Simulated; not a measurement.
Here is a calculation.

File input.yaml:

```yaml
crystal:
  lattice:
    - [2.074, -5.74, 0.0]
    - [2.074, 5.74, 0.0]
    - [0.0, 0.0, 4.177]
  atoms:
    - { symbol: Sn, position: [0.12, 0.88, 0.75] }
    - { symbol: Sn, position: [0.88, 0.12, 0.25] }
    - { symbol: S, position: [0.349, 0.651, 0.75] }
    - { symbol: S, position: [0.651, 0.349, 0.25] }
kpoints:
  mp_grid: { grid: [7, 7, 7] }
  band_path:
    path:
      - [0.0, 0.0, 0.0]
      - [0.2826387658, 0.2826387658, 0.0]
      - [0.0, 0.5, 0.0]
      - [0.0, 0.5, 0.5]
      - [0.2826387658, 0.2826387658, 0.5]
      - [0.0, 0.0, 0.5]
      - [0.0, 0.0, 0.0]
      - [-0.5, 0.5, 0.0]
    npoints: 6
scf:
  occupations: { method: fermi_dirac, width: 0.05 }
hamiltonian:
  xc: pbesol
  pseudopotentials:
    kind: all_electron
    lapw: { basis_error: 0.002 }
    relativity: none
output:
  forces: true
  stress: true
  eigenvalues: true
```

Potentials or basis: all-electron LAPW, non-relativistic.

Run with:

```console
$ dft run input.yaml --threads 2 --pin off --max-ram 8192MiB --backend cpu --events-out ev --progress --plain --runs-dir out
```

(1) What does it give for the pressure?

(2) Estimate the largest force.

## Answers

(1) -4.3 GPa.

(2) 0.394 eV/Å.

Caveat: relativity is left out, which matters for the heavier elements; spin-orbit coupling is left out, which moves the levels of the heavy elements; the cell was measured hot, at 905 K.

Time and hardware: the PBEsol band structure behind this (4 atoms in its input) took 44 s on 2 threads of Intel Xeon at 2.5 GHz (Skylake/Cascade Lake), with a peak memory of 0.52 GiB. The host was shared, so the time is rough. The program was a development build.
